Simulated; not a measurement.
# Field gradients at the nuclei in TiZn2O4

The cell is a computed structure from the Materials Project (it need not be an observed phase), atoms as given.

```xyz
14
Lattice="-2.9859 3.0119 4.3705 2.9859 -3.0119 4.3705 2.9859 3.0119 -4.3705" Properties=species:S:1:pos:R:3 pbc="T T T"
Ti    0.0000    0.0000    4.3705
Ti    2.9859    0.0000    0.0000
Zn    0.0000    4.5178    1.2146
Zn    1.4930    1.5059    2.1852
Zn   -1.4930    1.5059    2.1852
Zn    2.9859   -1.5059    3.1559
O     0.0000    0.0824    2.4062
O     0.0000    2.9295    2.4062
O    -1.3319    1.5059    4.4062
O     1.3319    1.5059    4.4062
O     1.6540    1.5059   -0.0358
O     4.3179    1.5059   -0.0358
O     2.9859    0.0824    1.9643
O     2.9859    2.9295    1.9643
```

Atom numbers follow the list; atoms alike are taken as one site, whose name carries the number of the first.

Level of theory: DFT, PBE, plane waves and PAW, scalar-relativistic, 420 eV cutoff, Γ-centred 5×5×5 k-points, Fermi–Dirac smearing 0.02 eV.

V_zz is the principal component of the electric field gradient with the largest magnitude, η = (V_xx − V_yy)/V_zz and C_Q = eQV_zz/h.

Ti-49: I = 7/2, Q = 247.0 mb; 67Zn: I = 5/2, Q = 122.0 mb; ¹⁷O: I = 5/2, Q = -25.58 mb. Nuclear quadrupole moments: year-2017 set (Pyykkö).

```json
{"site": "Ti", "atoms (order as listed)": "1, 2", "first shell": "6 O at 1.97–2.01 Å", "V_xx, V_yy, V_zz (10²¹ V/m²)": "0.73, 2.79, -3.52", "η": "0.58", "C_Q (MHz)": "-21.0"}
{"site": "Zn3", "atoms (order as listed)": "3, 6", "first shell": "4 O at 1.99–2.03 Å", "V_xx, V_yy, V_zz (10²¹ V/m²)": "-0.46, -1.06, 1.52", "η": "0.39", "C_Q (MHz)": "4.50"}
{"site": "Zn4", "atoms (order as listed)": "4, 5", "first shell": "6 O at 2.07–2.23 Å", "V_xx, V_yy, V_zz (10²¹ V/m²)": "-2.35, -2.98, 5.33", "η": "0.12", "C_Q (MHz)": "15.7"}
{"site": "O7", "atoms (order as listed)": "7, 8, 13, 14", "first shell": "1 Ti at 1.97 Å, 3 Zn at 1.99–2.07 Å", "V_xx, V_yy, V_zz (10²¹ V/m²)": "-0.74, -2.34, 3.07", "η": "0.52", "C_Q (MHz)": "-1.90"}
{"site": "O9", "atoms (order as listed)": "9, 10, 11, 12", "first shell": "2 Ti at 2.01 Å, 2 Zn at 2.03–2.23 Å", "V_xx, V_yy, V_zz (10²¹ V/m²)": "-1.22, -2.44, 3.67", "η": "0.33", "C_Q (MHz)": "-2.27"}
```

Hardware: 1 thread of Arm Neoverse N1 (aarch64; 8 cores open to the job, memory cap 2.5 GiB, no GPU), a shared host with a load of 0.3 a core. Wall time 58 s, CPU time 58 s, peak memory 0.62 GiB.
